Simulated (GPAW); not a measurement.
# TiSi (Amm2) in GPAW: settings compared

One crystal, TiSi, is run at these levels: PBE, RPBE, revPBE; tasks: single point.

All numbers are computed with GPAW 26.7.0; they aren't measurements. Logs are shortened: lines on timing, memory, paths and dates and some standing lists are left out, and cuts for length are marked. The log counts tension as positive stress, the text compression.

## Step 1: The crystal as given

Symmetry: Amm2, No. 38, orthorhombic system. The conventional cell has a = 3.799 Å, b = 3.613 Å, c = 4.279 Å, α = 90.00°, β = 90.00°, γ = 90.00°. Ti (site symmetry mm2) is surrounded by 8 Si at 2.62 to 2.90 Å and 4 Ti at 2.80 Å. Si (site symmetry mm2) has 8 Ti at 2.62 to 2.90 Å and 4 Si at 2.80 Å as nearest neighbours.

The cell comes from a database or a generator and needn't be the stable form of this composition.

## Step 2: Single point, PBE

run.py

```python
from ase.io import read
from gpaw import PW
from gpaw.dft import DFT

atoms = read('POSCAR')

dft = DFT(atoms,
          mode=PW(600),
          xc='PBE',
          kpts={'size': (7, 10, 10), 'gamma': True},
          occupations={'name': 'fermi-dirac', 'width': 0.05},
          nbands=18,
          convergence={'density': 1e-05, 'energy': 1e-05},
          maxiter=150,
          txt='gpaw.txt')
print(f'Energy: {dft.calculate_energy():.6f} eV')
print('Forces (eV/A):')
print(dft.calculate_forces().round(4))
print('Stress (eV/A^3):', dft.calculate_stress().round(6))
dft.write_gpw_file('gs.gpw')
```

POSCAR

```
TiSi
1.0
    3.7989490000      0.0000000000      0.0000000000
    0.0000000000      1.8066970000      2.1394810000
    0.0000000000     -1.8066970000      2.1394810000
Ti Si
1 1
Direct
    0.0000000000      0.0448360000      0.0448360000
    0.5000000000      0.5566640000      0.5566640000
```

Potentials or basis: GPAW PAW data sets (gpaw-data 1.2.1), pw.

Launch:

```
OMP_NUM_THREADS=1 python run.py
```

gpaw.txt:

```text
Diagonalizing LCAO Hamiltonian
Converting LCAO to pw mode

           Si

       Ti

Atoms  # Å, Bohr magnetons
|   | symbol |        x |         y |        z |    initial magnetic moments |
|---|--------|----------|-----------|----------|-----------------------------|
| 0 |     Ti | 0.000000 | -0.000000 | 0.191852 | ( 0.0000,  0.0000,  0.0000) |
| 1 |     Si | 1.899474 |  0.000000 | 2.381944 | ( 0.0000,  0.0000,  0.0000) |

Unit cell  # Å
| periodic |        x |         y |        z |  lengths |    angles |
|----------|----------|-----------|----------|----------|-----------|
|      yes | 3.798949 |  0.000000 | 0.000000 | 3.798949 | 80.359223 |
|      yes | 0.000000 |  1.806697 | 2.139481 | 2.800274 | 90.000000 |
|      yes | 0.000000 | -1.806697 | 2.139481 | 2.800274 | 90.000000 |

Number of symmetries: 4
Symmetry operations  # r_c * U_cc + t_c -> r_c
|   | kind |            matrix            |
|---|------|------------------------------|
| 0 |  E   |  1, 0, 0,  0, 1, 0,  0, 0, 1 |
| 1 |  σ   |  1, 0, 0,  0, 0, 1,  0, 1, 0 |
| 2 |  σ   | -1, 0, 0,  0, 1, 0,  0, 0, 1 |
| 3 |  C2  | -1, 0, 0,  0, 0, 1,  0, 1, 0 |

BZ-sampling:
  Number of BZ points: 700
  Number of IBZ points: 124

  Monkhorst-Pack size: [7, 10, 10]
  Monkhorst-Pack shift: [0.0, 0.05, 0.05]

K-points  # in reciprocal-cell coordinates
|     |                                coordinates |     weight |
|-----|--------------------------------------------|------------|
|   0 | (  0.00000000,   0.00000000,   0.00000000) | 0.00142857 |
|   1 | (  0.00000000,   0.10000000,  -0.10000000) | 0.00285714 |
|   2 | (  0.00000000,   0.10000000,   0.00000000) | 0.00571429 |
|   3 | (  0.00000000,   0.10000000,   0.10000000) | 0.00285714 |
|   4 | (  0.00000000,   0.20000000,  -0.20000000) | 0.00285714 |
|   5 | (  0.00000000,   0.20000000,  -0.10000000) | 0.00571429 |
|   6 | (  0.00000000,   0.20000000,   0.00000000) | 0.00571429 |
|   7 | (  0.00000000,   0.20000000,   0.10000000) | 0.00571429 |
|   8 | (  0.00000000,   0.20000000,   0.20000000) | 0.00285714 |
|   9 | (  0.00000000,   0.30000000,  -0.30000000) | 0.00285714 |
| ... |                                            |            |
| 123 | (  0.42857143,   0.50000000,   0.50000000) | 0.00285714 |

Plane wave coefficients: 1005
Cutoff: 600.0 eV

Spin-components: 1 (collinear spins)
Bands:           18
Projectors:      11
Spin-degeneracy: 2
Datatype:        complex128

Parallelization:
  kpt:    1
  domain: 1
  band:   1

Density:
  Valence electrons: 16.0
  Components: 1
  Grid points: [24 16 16]
  Charge: 0.0  # |e|

Potential:
  Grid points: [24 16 16]

species:
  Ti:
    name:    Titanium
    Z:       22.0
    valence: 12
    core:    10
    charge:  0.0  # [|e|]
    compensation charges:
      type: gauss
      rc: 0.38  # [Å]
      lmax: 2
    cutoffs:
      filter: 2.23  # [Å]
      core: 1.02  # [Å]
    projectors
    | kind |    occ | energy [eV] | rcut [Å] |
    |------|--------|-------------|----------|
    |   3s |  2.000 |     -62.623 |    1.270 |
    |   4s |  2.000 |      -4.466 |    1.270 |
    |   3p |  6.000 |     -38.862 |    1.058 |
    |   4p |  0.000 |      -1.466 |    1.058 |
    |   3d |  2.000 |      -4.258 |    1.058 |
    |    d |        |      22.953 |    1.058 |

    Using partial waves for Ti as LCAO basis

  Si:
    name:    Silicon
    Z:       14.0
    valence: 4
    core:    10
    charge:  0.0  # [|e|]
    compensation charges:
      type: gauss
      rc: 0.33  # [Å]
      lmax: 2
    cutoffs:
      filter: 1.86  # [Å]
      core: 2.06  # [Å]
    projectors
    | kind |    occ | energy [eV] | rcut [Å] |
    |------|--------|-------------|----------|
    |   3s |  2.000 |     -10.812 |    1.058 |
    |   3p |  2.000 |      -4.081 |    1.058 |
    |    s |        |      16.399 |    1.058 |
    |    p |        |      23.130 |    1.058 |
    |    d |        |       0.000 |    1.058 |

    Using partial waves for Si as LCAO basis

Reference energy: -31110.358532  # eV

eigensolver:
  PPCG
  Converge bands: occupied
  niter=2

density mixing:
  MSR1-Mixer
  Pratt-step length: 0.05
  Maximum mixing coefficient: 0.75
  Old densities: 10
  SVD Regularization: 0.005
  Good broyden scale: 1.0
  Trust region scale: 1.0
  Backstep threshold: 4.0
  History deletion threshold: 6.0
  Fourier metric: weight=20.0, sigma=0.015

occupation numbers:
  Fermi-Dirac:
    width: 0.0500  # eV

poisson solver:
  ecut: 4800.0  # eV

xc functional:
  name: PBE with 2 nearest neighbor stencil

convergence criteria:
- Maximum integral of absolute [dens]ity change: 1e-05 electrons / valence electron
- Maximum [total energy] change in last 3 cyles: 1e-05 eV / valence electron
- Maximum integral of absolute [eigenst]ate change: 4e-08 eV^2 / valence electron
maximum number of iterations: 150

SCF iterations
|iter     | |      energy | eigst |  dens |
|---------|-|-------------|-------|-------|
|iter:   1| |  -13.263626 | +0.23 |       |
|iter:   2| |  -13.231020 | -2.75 | -1.23 |
|iter:   3| |  -13.118357 | -1.96 | -1.27 |
|iter:   4| |  -13.122952 | -3.00 | -1.78 |
|iter:   5| |  -13.124734 | -3.51 | -2.23 |
|iter:   6| |  -13.123848 | -4.13 | -2.37 |
|iter:   7| |  -13.123850 | -6.20 | -3.51 |
|iter:   8| |  -13.123852c| -7.24 | -3.90 |
|iter:   9| |  -13.123852c| -7.74c| -4.82 |
|iter:  10| |  -13.123852c| -8.61c| -5.70c|
SCF steps: 10
Energy contributions relative to reference atoms: (reference = -31110.358532)

Energy contributions:
  Kinetic:          12.396302
  Coulomb:         -10.208712
  Zero:             -0.030151
  External:          0.000000
  Xc:              -15.276992
  Entropy:          -0.008598
  Spinorbit:         0.000000
  ----------------------------
  Free energy:     -13.128151
  Extrapolated:    -13.123852

Forces  # eV/Ang
|       x |       y |        z |
|---------|---------|----------|
| 0.00000 | 0.00000 |  0.04534 |  # Ti   0
| 0.00000 | 0.00000 | -0.04533 |  # Si   1

Stress tensor  # eV/Ang^3
|         x |         y |        z |
|-----------|-----------|----------|
| -0.004024 |  0.000000 | 0.000000 |
|  0.000000 | -0.002012 | 0.000000 |
|  0.000000 |  0.000000 | 0.007112 |

Writing to gs.gpw (mode='')

  __  _  _
 | _ |_)|_||  |
 |__||  | ||/\| - 26.7.0

Input parameters:
  mode=PW(ecut=600.0),
  convergence={'density': 1e-05, 'energy': 1e-05},
  kpts=MonkhorstPack(size=(7, 10, 10), gamma=True),
  maxiter=150,
  nbands=18,
  occupations=Occupations(name='fermi-dirac', width=0.05),
  xc=XC(name='PBE')
# Writing to gs.gpw (mode='')
```

Wall time 27 s (1 thread of Arm Neoverse V2, shared host); peak memory 0.19 GiB.

Results:

* Free energy: -13.1282 eV
* Pressure: -0.1 GPa
* Largest force: 0.045 eV/Å
* Band gap on the k mesh: none (metal or under the smearing width)

Forces on the atoms (eV/Å):
```
Ti   0.000  0.000  0.045
Si   0.000  0.000 -0.045
```

Stress tensor (GPa, compression positive):
```
 0.64  0.00  0.00
 0.00  0.32  0.00
 0.00  0.00 -1.14
```

## Step 3: Single point, PBE

run.py

```python
from ase.dft.bandgap import bandgap
from ase.io import read, write
from ase.units import Bohr, GPa
from gpaw import GPAW, PW
from gpaw.elf import elf_from_dft_calculation

atoms = read('TiSi.xyz')

calc = GPAW(mode=PW(600),
            xc='PBE',
            kpts={'size': (7, 10, 10), 'gamma': True},
            occupations={'name': 'methfessel-paxton', 'order': 0, 'width': 0.02},
            nbands=18,
            convergence={'density': 1e-05, 'energy': 1e-05},
            maxiter=150,
            txt='gpaw.txt')
atoms.calc = calc
energy = atoms.get_potential_energy()
forces = atoms.get_forces()
stress = atoms.get_stress()
calc.write('gs.gpw')
write('result.traj', atoms)
print(f'Energy: {energy:.6f} eV')
print('Forces (eV/A):')
print(forces.round(4))
print('Stress (GPa):', (stress / GPa).round(3))
print('Fermi level:', round(calc.get_fermi_level(), 4), 'eV')
print(f'Gap: {bandgap(calc)[0]:.4f} eV, direct: {bandgap(calc, direct=True)[0]:.4f} eV')

# fields on the real-space grid
write('density.cube', atoms, data=calc.get_pseudo_density() * Bohr**3)
write('potential.cube', atoms, data=calc.get_electrostatic_potential())
write('elf.cube', atoms, data=elf_from_dft_calculation(calc).data)
```

TiSi.xyz

```xyz
2
Lattice="3.7989490000 0.0000000000 0.0000000000 0.0000000000 1.8066970000 2.1394810000 0.0000000000 -1.8066970000 2.1394810000" Properties=species:S:1:pos:R:3 pbc="T T T"
Ti     0.0000000000      0.0000000000      0.1918515402
Si     1.8994745000      0.0000000000      2.3819441028
```

Potentials or basis: GPAW PAW data sets (gpaw-data 1.2.1), pw.

Launch:

```
OMP_NUM_THREADS=1 python run.py
```

Run time: 35 s. Hardware: 1 thread of Arm Neoverse V1, shared host; peak memory 0.19 GiB.

It converged, with:

```
Free energy            : -13.1238 eV
Pressure               : -0.1 GPa
Largest force          : 0.046 eV/Å
Band gap on the k mesh : none (metal or under the smearing width)
```

Forces in eV/Å, atoms in the order of the input:
```
Ti   0.000  0.000  0.046
Si   0.000  0.000 -0.046
```

Stress tensor (GPa, compression positive):
```
 0.56  0.00  0.00
 0.00  0.23  0.00
 0.00  0.00 -0.96
```

Levels at points of the mesh, in eV from the Fermi level:
| k point | band 6 | band 7 | band 8 | band 9 | band 10 | band 11 |
| --- | --- | --- | --- | --- | --- | --- |
| (0.00, 0.00, 0.00) | -2.31 | -1.57 | -1.02 | 1.68 | 2.41 | 2.88 |
| (0.00, 0.50, 0.00) | -6.22 | -2.76 | -0.81 | 1.78 | 2.35 | 4.26 |
| (0.00, 0.50, 0.50) | -3.77 | -1.33 | -1.21 | -0.79 | -0.20 | 2.98 |

[end of part 1 of 2]
